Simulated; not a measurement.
# ThBr4: equation of state with PBEsol

The system is ThBr4.

```xyz
10
Lattice="-4.4655 4.4655 3.9815 4.4655 -4.4655 3.9815 4.4655 4.4655 -3.9815" Properties=species:S:1:pos:R:3 pbc="T T T"
Th    0.0000    4.4655    1.9908
Th    0.0000    0.0000    0.0000
Br    2.7775    0.0000    0.6291
Br    4.4655    2.7775   -1.3617
Br    6.1535    0.0000    0.6291
Br    0.0000    1.6880    2.6198
Br    2.7775    4.4655    1.3617
Br    4.4655    1.6880    3.3524
Br    1.6880    0.0000    5.3432
Br    4.4655   -1.6880    3.3524
```

```json
{
 "Program": "unnamed code",
 "Task": "equation of state",
 "Functional": "PBEsol",
 "Potentials or basis": "built-in PAW",
 "Cutoff": "420 eV",
 "Density cutoff": "1680 eV",
 "k mesh": "5 × 5 × 5",
 "Occupations": "fixed",
 "Spin": "no spin polarisation"
}
```

* Equilibrium volume: 31.40 Å³/atom
* Bulk modulus at fixed shape and positions: 53 GPa
* Pressure derivative of the bulk modulus: 4.5

Energy against volume, from the lowest point:
```csv
volume (Å³/atom),energy (meV/atom)
30.487,4.23
31.122,0.00
31.758,0.22
32.393,4.43
33.028,12.22
33.663,23.20
```

All runs of the series together: 59 s on 4 threads of Arm Neoverse N1, with other jobs on the host.

Caveat: the cell was scaled at fixed shape and fractional positions, which overstates the stiffness of a crystal with free parameters, most of all of layers and chains.
